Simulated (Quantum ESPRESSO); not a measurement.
LaC2:

```
CELL_PARAMETERS angstrom
-1.96700 1.96700 3.28600
1.96700 -1.96700 3.28600
1.96700 1.96700 -3.28600
ATOMIC_POSITIONS crystal
La 0.00000 0.00000 0.00000
C 0.59700 0.59700 0.00000
C 0.40300 0.40300 0.00000
```

| Quantity | Value |
| --- | --- |
| Program | Quantum ESPRESSO 7.5 |
| Task | single point |
| Functional | PBEsol |
| Potentials or basis | GBRV 1.5 PBEsol |
| Cutoff | 612 eV |
| Density cutoff | 4898 eV |
| k mesh | 10 × 10 × 10 |
| Occupations | fermi-dirac, width 0.05 eV |
| Spin | no spin polarisation |

On this cell: pressure -0.8 GPa; largest force 1.524 eV/Å; band gap on the k mesh none (metal or under the smearing width).

The same run follows on a disturbed copy (atoms moved at random, drawn with an rms of 0.05 Å):

```
CELL_PARAMETERS angstrom
-1.96700 1.96700 3.28600
1.96700 -1.96700 3.28600
1.96700 1.96700 -3.28600
ATOMIC_POSITIONS crystal
La 0.98861 0.99936 0.99062
C 0.58544 0.59941 0.99563
C 0.39976 0.39378 0.99598
```

Task: What changes?

Result: The energy (extrapolated to zero smearing) moves by -2.5 meV/atom; pressure -1.8 GPa; largest force 0.694 eV/Å; band gap on the k mesh none (metal or under the smearing width).

Forces in eV/Å, atoms in the order of the input:
```
La  -0.018  0.135 -0.100
C   -0.079  0.024  0.689
C    0.097 -0.159 -0.589
```

Stress tensor (GPa, compression positive):
```
-2.55 -0.04  0.25
-0.04 -2.57 -0.25
 0.25 -0.25 -0.40
```

Caveats: forces of over 1 eV/Å show positions far from the minimum, so gaps and moduli don't describe the material at rest (some runs).

Time and hardware: of two timed runs behind this (PBEsol single point; inputs of 3 atoms), the shorter needed 42 s of wall time and the longer 2.6 min, on 2 MPI ranks of Arm Neoverse V2. Launch command of the longer: `OMP_NUM_THREADS=1 mpirun -n 2 pw.x -nk 2 -in pw.in > pw.out`. The hosts were shared with other jobs, which can slow a run.
